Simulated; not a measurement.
Structure: AgNbO₃ (Cmcm) from a database of computed structures, at its r2SCAN minimum. Around Nb lie 6 O at 1.99 Å; around Ag lie 4 O at 2.41–2.51 Å; around Ag lie 6 O at 2.56–2.65 Å; around O lie 2 Nb at 1.99 Å and 2 Ag at 2.56 Å; around O lie 2 Nb at 1.99 Å and 1 Ag at 2.41 Å; around O lie 2 Nb at 1.99 Å and 2 Ag at 2.51–2.65 Å.

Space group Cmcm (No. 63). a = 7.806 Å, b = 7.871 Å, c = 7.884 Å, α = 90.00°, β = 90.00°, γ = 90.00°
```json
{"atom": "Nb", "site": "8d", "symmetry": "-1", "x": "0.2500", "y": "0.7500", "z": "0.0000"}
{"atom": "Ag", "site": "4c", "symmetry": "m2m", "x": "0.5000", "y": "0.4940", "z": "0.7500"}
{"atom": "Ag", "site": "4c", "symmetry": "m2m", "x": "0.5000", "y": "0.9959", "z": "0.7500"}
{"atom": "O", "site": "8e", "symmetry": "2..", "x": "0.7092", "y": "0.0000", "z": "0.0000"}
{"atom": "O", "site": "8f", "symmetry": "m..", "x": "0.5000", "y": "0.7113", "z": "0.9655"}
{"atom": "O", "site": "8g", "symmetry": "..m", "x": "0.7151", "y": "0.2565", "z": "0.7500"}
```

3 runs of a plane-wave code on this cell differ in the functional (and in the settings that go with it). Levels are in eV from each run's valence top; v1 is the last filled band, c1 the first empty one.

Run A, mean stress -2.0 GPa (compression positive):

| point | v2 | v1 | c1 | c2 |
| --- | --- | --- | --- | --- |
| Γ | -0.21 | -0.16 | 3.25 | 3.33 |
| Y | -0.04 | 0.00 | 3.14 | 3.22 |
| C₀ | -0.05 | 0.00 | 3.14 | 3.22 |
| Z | -0.18 | -0.18 | 3.34 | 3.34 |
| A₀ | -0.29 | -0.29 | 4.54 | 4.54 |
| S | -0.31 | -0.28 | 4.58 | 4.62 |

Run B, mean stress +4.8 GPa (compression positive):

| point | v2 | v1 | c1 | c2 |
| --- | --- | --- | --- | --- |
| Γ | -0.20 | -0.19 | 1.22 | 1.32 |
| Y | -0.05 | 0.00 | 1.11 | 1.19 |
| C₀ | -0.05 | 0.00 | 1.11 | 1.19 |
| Z | -0.17 | -0.17 | 1.31 | 1.31 |
| A₀ | -0.27 | -0.27 | 2.41 | 2.41 |
| S | -0.30 | -0.26 | 2.44 | 2.50 |

Run C, mean stress -1.9 GPa (compression positive):

| point | v2 | v1 | c1 | c2 |
| --- | --- | --- | --- | --- |
| Γ | -0.20 | -0.14 | 2.53 | 2.60 |
| Y | -0.04 | 0.00 | 2.42 | 2.50 |
| C₀ | -0.04 | 0.00 | 2.42 | 2.50 |
| Z | -0.16 | -0.16 | 2.61 | 2.61 |
| A₀ | -0.27 | -0.27 | 3.79 | 3.79 |
| S | -0.30 | -0.27 | 3.83 | 3.88 |

Problem. Match the runs to PBE, HSE06, PBE0.

Solution. A is PBE0, B is PBE, C is HSE06. In order of the gap: PBE 1.11, HSE06 2.42, PBE0 3.14 eV.

The values are computed, spin-unpolarised, and not measurements.

Spin-orbit coupling is left out.

The stress of a hybrid is loosely converged in these runs.

The meshes of the hybrids are coarse, so their gaps aren't converged to the digits shown.

Wall times with 20 atoms in the input: PBE band structure, 16 s; r2SCAN relaxation, 18 s; PBE relaxation, 20 s; HSE06 single point, 2.3 min; PBE0 single point, 2.6 min. They ran on one NVIDIA H100 GPU, with 2 threads of AMD EPYC 7R13 (Zen 3). This isn't a like-for-like benchmark. The hosts were shared, and the program was a development build.
